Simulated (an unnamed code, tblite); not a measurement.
# ZrS3 with GFN1-xTB from a Python script

These are simulated results from tblite 0.8.0, not measurements. The cell began as a database structure and was relaxed with r2SCAN+rVV10 in plane waves (unnamed code). All runs are without spin polarisation.

Space group P2_1/m (No. 11), monoclinic; conventional cell a = 5.152 Å, b = 3.638 Å, c = 9.009 Å, β = 97.4°, 20.93 Å³ an atom. Around Zr lie 8 S at 2.61–2.73 Å; around S lie 1 S at 2.07 Å and 2 Zr at 2.62 Å; around S lie 4 Zr at 2.61–2.73 Å; around S lie 1 S at 2.07 Å and 2 Zr at 2.61 Å.

tblite solves periodic systems at the zone centre alone, so the script builds a cluster of 2×3×1 conventional cells (48 atoms), which folds in a coarse mesh of k points.

The script, run.py:

```python
import json
from ase import Atoms
from ase.build import make_supercell
from ase.units import Bohr, GPa, Hartree
from tblite.interface import Calculator

atoms = Atoms(['Zr', 'Zr', 'S', 'S', 'S', 'S', 'S', 'S'],
              cell=[[5.15186702, 0.0, 0.00593645], [0.0, 3.6378872, 0.0], [-1.17121659, 0.0, 8.93292311]],
              scaled_positions=[[0.284726672, 0.75, 0.65459996], [0.715273328, 0.25, 0.34540004], [0.873666776, 0.75, 0.168399518], [0.126333224, 0.25, 0.831600482], [0.237431829, 0.25, 0.445508937], [0.762568171, 0.75, 0.554491063], [0.527195723, 0.25, 0.828399258], [0.472804277, 0.75, 0.171600742]],
              pbc=True)
cluster = make_supercell(atoms, [[2, 0, 0], [0, 3, 0], [0, 0, 1]])
calc = Calculator('GFN1-xTB', cluster.numbers, cluster.positions / Bohr, lattice=cluster.cell[:] / Bohr, periodic=cluster.pbc)
calc.set('temperature', 0.02 / Hartree)
calc.set('max-iter', 150)
res = calc.singlepoint()
levels = res.get('orbital-energies') * Hartree
nv = round(res.get('orbital-occupations').sum() / 2)
cells = len(cluster) // len(atoms)
out = {'energy_per_cell': res.get('energy') * Hartree / cells, 'homo': levels[nv - 1], 'lumo': levels[nv],
       'stress': (-res.get('virial') * Hartree / cluster.get_volume() / GPa).tolist(), 'charges': res.get('charges')[:len(atoms)].tolist(), 'electrons': 2 * nv / cells}
json.dump(out, open('results.json', 'w'))
for key, value in out.items():
    print(key, value)
```

Command: `python run.py`.

What it printed:

```
------------------------------------------------------------
  cycle        total energy    energy error   density error
------------------------------------------------------------
      1     -142.9310435921  -1.4289001E+02   8.9106243E-01
      2     -67.73187810248   7.5199165E+01   2.7121394E+00
      3     -145.3454370856  -7.7613559E+01   6.4043148E-01
      4     -150.6799251669  -5.3344881E+00   3.0662110E-01
      5     -151.2760365849  -5.9611142E-01   2.2805235E-01
      6     -152.0648327856  -7.8879620E-01   1.2316714E-01
      7     -152.3518618854  -2.8702910E-01   1.1229677E-02
      8     -152.3539848131  -2.1229277E-03   6.2931024E-03
      9     -152.3549334468  -9.4863369E-04   4.2357640E-04
     10     -152.3547977618   1.3568498E-04   2.4023212E-03
     11     -152.3549160111  -1.1824928E-04   9.0985021E-04
     12     -152.3549336571  -1.7646030E-05   3.2108147E-04
     13     -152.3549360741  -2.4169927E-06   5.3185577E-06
     14     -152.3549360624   1.1708210E-08   2.2784098E-05
     15     -152.3549360742  -1.1858447E-08   4.1366367E-06
------------------------------------------------------------

energy_per_cell -690.9648297056265
homo -8.48033013190939
lumo -7.427047837176241
stress [[-0.9440618346456338, 9.309884313288117e-06, 0.11369277832832186], [9.30988431331439e-06, -1.6158089142384218, -1.3128893804441828e-05], [0.11369277832832225, -1.3128893804044036e-05, -4.789122594743966]]
charges [0.7907025613322731, 0.7906504962389342, -0.1627483799570856, -0.162754510054262, -0.4661471566034939, -0.4661495750813282, -0.16179025481336679, -0.16178857650519665]
electrons 44.0
```

The cycle table is in hartree for the whole cluster, and the lines after it are in eV (the energy for one cell). The printed stress is in GPa and positive in compression, and the pressure is its mean diagonal.

GFN1-xTB gives a gap of 1.05 eV. On the same cell, plane-wave PBE (unnamed code, 6×8×4 k points and the special points) gives a gap of 1.11 eV and r2SCAN a gap of 1.46 eV; on shared hosts these took about 31 and 68 core-seconds on the 8-atom cell. Semilocal gaps usually lie below measured ones. xTB was fitted to molecules, so gaps, charges and pressures of solids can be far off, and the gap also depends on the size of the cluster.

The same script was run on cells scaled at fixed shape and fractional coordinates:

```json
{"volume (Å³/atom)": "18.42", "energy (meV/atom)": "49.1", "pressure (GPa, positive in compression)": "10.30", "gap (eV)": "1.05"}
{"volume (Å³/atom)": "19.67", "energy (meV/atom)": "-0.1", "pressure (GPa, positive in compression)": "2.75", "gap (eV)": "1.06"}
{"volume (Å³/atom)": "20.93", "energy (meV/atom)": "0.0", "pressure (GPa, positive in compression)": "-2.45", "gap (eV)": "1.05"}
{"volume (Å³/atom)": "22.19", "energy (meV/atom)": "34.3", "pressure (GPa, positive in compression)": "-6.09", "gap (eV)": "1.04"}
{"volume (Å³/atom)": "23.44", "energy (meV/atom)": "92.8", "pressure (GPa, positive in compression)": "-8.69", "gap (eV)": "1.01"}
```

A Birch-Murnaghan fit puts the minimum at 20.28 Å³/atom, 3.1 % below the given cell, with a bulk modulus of 84.3 GPa at fixed shape.

xTB was fitted mostly to molecules, and a small cluster samples few k points, so gaps, pressures and kinks along a curve can be far from a solid's.

Spin-orbit coupling is left out.
